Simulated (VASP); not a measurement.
**YH3O3: single point with PBE**

Crystal: YH3O3.

```xyz
14
Lattice="6.2610 0.0000 0.0000 -3.1305 5.4222 0.0000 0.0000 0.0000 3.5440" Properties=species:S:1:pos:R:3 pbc="T T T"
Y     0.0000    3.6148    0.8860
Y     3.1305    1.8074    2.6580
H     1.3011    0.7327    0.8860
H     0.0160    1.4931    2.6580
H     4.9759    0.7604    0.8860
H     1.8294    4.6895    2.6580
H     3.1145    3.9291    0.8860
H    -1.8454    4.6618    2.6580
O     1.5001    1.6825    0.8860
O    -0.7070    2.1403    2.6580
O     4.0539    0.4579    0.8860
O     1.6304    3.7397    2.6580
O     3.8375    3.2818    0.8860
O    -0.9234    4.9643    2.6580
```

The cell isn't the ideal one: ions relaxed at fixed cell.

* Program: VASP 6.6.1
* Task: single point
* Functional: PBE
* Potentials or basis: VASP PAW PBE potentials, release 64 (Y_sv, H, O)
* Cutoff: 520 eV
* k mesh: 5 × 5 × 7
* Occupations: fermi-dirac, width 0.02 eV
* Spin: no spin polarisation
* Dipole correction: no
* Further INCAR settings: ALGO = Normal; EDIFF = 1e-07; NBANDS = 45

The pressure is 2.4 GPa and the largest force is 0.124 eV/Å. The band gap on the k mesh is 3.82 eV, direct.

Forces in eV/Å, atoms in the order of the input:
```
Y    0.000  0.000  0.000
Y    0.000  0.000  0.000
H   -0.023 -0.122  0.000
H    0.095 -0.081  0.000
H    0.117  0.042  0.000
H    0.023  0.122  0.000
H   -0.095  0.081  0.000
H   -0.117 -0.042  0.000
O    0.005  0.113  0.000
O   -0.095  0.060  0.000
O   -0.100 -0.052  0.000
O   -0.005 -0.113  0.000
O    0.095 -0.060  0.000
O    0.100  0.052  0.000
```

Stress tensor (GPa, compression positive):
```
2.78 0.00 0.00
0.00 2.78 0.00
0.00 0.00 1.67
```

Levels at points of the mesh, in eV from the valence-band top:
```csv
k point,band 30,band 31,band 32,band 33,band 34,band 35
"(0.00, 0.00, 0.00)",-0.77,-0.77,0.00,3.82,5.48,6.09
```

Wall time 88 s on 1 thread of AMD EPYC 9R45 96-Core Processor (Zen 5) (shared host), peak memory 0.27 GiB.

Caveat: an odd mesh through Γ misses points on the zone boundary, where band edges often lie.
